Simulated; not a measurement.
Input and command of a calculation (plane waves; scalar-relativistic PAW potentials unless the input names others):

```yaml
crystal:
  lattice:
    - [5.5566615615, 0.0, 0.0]
    - [0.0, 5.5566615615, 0.0]
    - [0.0, 0.0, 3.8592366663]
  atoms:
    - { symbol: Sn, position: [0.5, 0.5, 0.5] }
    - { symbol: Sn, position: [0.0, 0.0, 0.0] }
    - { symbol: F, position: [0.6941506384, 0.6941506384, 0.0] }
    - { symbol: F, position: [0.8058493616, 0.1941506384, 0.5] }
    - { symbol: F, position: [0.3058493616, 0.3058493616, 0.0] }
    - { symbol: F, position: [0.1941506384, 0.8058493616, 0.5] }
basis:
  ecutwfc: 420
kpoints:
  mp_grid: { grid: [4, 4, 6] }
hamiltonian:
  xc: pbe
scf:
  occupations: { method: gaussian, width: 0.02 }
  max_iter: many
output:
  forces: true
  eigenvalues: true
  stress: true
relax:
  adjacent_minimum: "off"
  f_tol: 0.01
  max_steps: 60
  cell: { stress_tol: 0.1 }
```

```bash
dft run input.yaml --threads 1 --pin off --max-ram 2560MiB --backend cpu --events-out ev --progress --plain --runs-dir out
```

Q: What will the program do with this input?

A: The program refuses it, because of a value of the wrong type (scf.max_iter: not typed → "many"). Without that key it is accepted.

Abridged log:
```
Error: YAML parse error: error: line 21 column 13: invalid u64
  --> <input>:21:13
   |
19 | scf:
20 |   occupations: { method: gaussian, width: 0.02 }
21 |   max_iter: many
   |             ^ invalid u64
22 | output:
23 |   forces: true
   |
```